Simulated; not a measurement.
InTe:

```
Te In
1.0
     0.00000    3.08000    3.08000
     3.08000    0.00000    3.08000
     3.08000    3.08000    0.00000
Te In
1 1
Direct
  0.50000 0.50000 0.50000
  0.00000 0.00000 0.00000
```

```yaml
Program: an electronic-structure code
Task: relaxation of cell and atoms
Functional: BLYP
Dispersion: D4
Potentials_or_basis: built-in PAW
Cutoff: "420 eV (not typed: the program's choice for these potentials)"
k_mesh: 8 × 8 × 8
Occupations: fermi-dirac, width 0.05 eV
Spin: no spin polarisation
```

At the start: volume 29.22 Å³/atom.

Problem. Where does the relaxation end?

Solution. It ends after 5 steps and the volume is 30.85 Å³/atom (+5.6 %); space group Fm-3m (No. 225, to 0.05 Å).

The path:
| step | energy change (eV) | largest force (eV/Å) | volume (Å³) |
| --- | --- | --- | --- |
| 1 | 0.0000 | 0.0000 | 58.44 |
| 2 | -0.0214 | 0.0000 | 62.76 |
| 3 | -0.0238 | 0.0000 | 61.81 |
| 4 | -0.0239 | 0.0000 | 61.69 |
| 5 | -0.0245 | 0.0000 | 61.69 |

Final structure:
```
Te In
1.0
     0.00000    3.13619    3.13619
     3.13619    0.00000    3.13619
     3.13619    3.13619    0.00000
Te In
1 1
Direct
  0.50000 0.50000 0.50000
  0.00000 0.00000 0.00000
```

Caveat: the plane-wave basis is chosen anew once the cell has moved, so the energies of steps on either side of that aren't comparable; the PAW data sets come from PBE, with cores solved anew for the run's functional, which leaves a small shift of forces and pressure.

Timing: the BLYP+D4 cell relaxation behind this (2 atoms in its input) took 4.7 s (wall time) on 2 threads of Arm Neoverse V1, with a peak memory of 0.36 GiB. The command was `dft run input.yaml --threads 2 --pin off --max-ram 5632MiB --backend cpu --events-out ev --progress --plain --runs-dir out`. The host was shared, so the time is rough. The program was a development build.
